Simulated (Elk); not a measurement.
An Elk run on CsAu with settings drawn from a wide range, so not all are converged; totals and levels move with the basis, and no second program has checked them. Level of theory: DFT, PBEsol, all-electron APW+lo, Dirac cores, scalar-relativistic bands in Elk 11.2.3 with local patches. Elk's input is in atomic units.

Command: `OMP_NUM_THREADS=1 elk` The run took about 100 s on 1 thread of a shared machine.

```
tasks
  0
  110
  115

xctype
  22

rgkmax
  7

gmaxvr
  12

lmaxapw
  12

lmaxo
  8

lmaxi
  3

nrmtscf
  2.5

nempty
  6

epspot
  1e-06

epsengy
  1e-05

maxscl
  100

swidth
  0.001

stype
  1

lradstp
  4

mixtype
  3

hmaxvr
  6

tforce
  .false.

lorbcnd
  .true.

sppath
  './'

avec
  7.98403779876 0.00000000000 0.00000000000
  0.00000000000 7.98403779876 0.00000000000
  0.00000000000 0.00000000000 7.98403779876

atoms
  2
  'Cs.in'
  1
  0.000000000000 0.000000000000 0.000000000000   0.000 0.000 0.000
  'Au.in'
  1
  0.500000000000 0.500000000000 0.500000000000   0.000 0.000 0.000

ngridk
  8 8 8
```

Muffin-tin radii in the species files: Au 2.80, Cs 2.80 bohr.

The cell is the one relaxed in the Materials Project (mp-2667), not relaxed further here; entries there can be hypothetical. The listed cell was then made from it by scaling, straining or moving an atom.

No spin–orbit coupling, which matters for the heavy atoms here.

Task: What does the run give?

Result: It converged; total energy -26829.8158 Ha, charge error 0.0001 e; sphere charges Cs1 53.02, Au2 78.08 e; gap 0.92 eV; Cs1 core levels 1s 35749.8, 2s 5601.5, 2p1/2 5270.0, 2p3/2 4918.0, 3s 1160.1, 3p1/2 1021.6, 3p3/2 954.1, 3d3/2 710.6, 3d5/2 696.3, 4s 214.3, 4p1/2 164.6, 4p3/2 150.8 eV below the valence-band top; 18 SCF iterations.
